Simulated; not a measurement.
## Al: the effect of functional

Al:

```
CELL_PARAMETERS angstrom
0.00000 2.02481 2.02481
2.02481 0.00000 2.02481
2.02481 2.02481 0.00000
ATOMIC_POSITIONS crystal
Al 0.00000 0.00000 0.00000
```

Alike in all runs:

```yaml
Program: an electronic-structure code
Task: band structure
Potentials_or_basis: all-electron LAPW, scalar-relativistic
Basis_error_allowed: 0.001 eV/atom
k_mesh: 11 × 11 × 11
Occupations: fermi-dirac, width 0.05 eV
Spin: no spin polarisation
```

```csv
functional,cutoff,pressure (GPa)
PBEsol,130 eV (chosen from the basis error),?
LDA,131 eV (chosen from the basis error),-3.6
r2SCAN,130 eV (chosen from the basis error),-3.2
```

Q: What does the run with functional PBEsol give?

A: Pressure -1.9 GPa.

Runs at the PBE level aren't shown here.

Timing: 3 timed runs behind this took 2.6 to 3.6 s of wall time each, on one thread of AMD EPYC 7R43 (Zen 3). The hosts were shared, so the times are rough. The program was a development build.
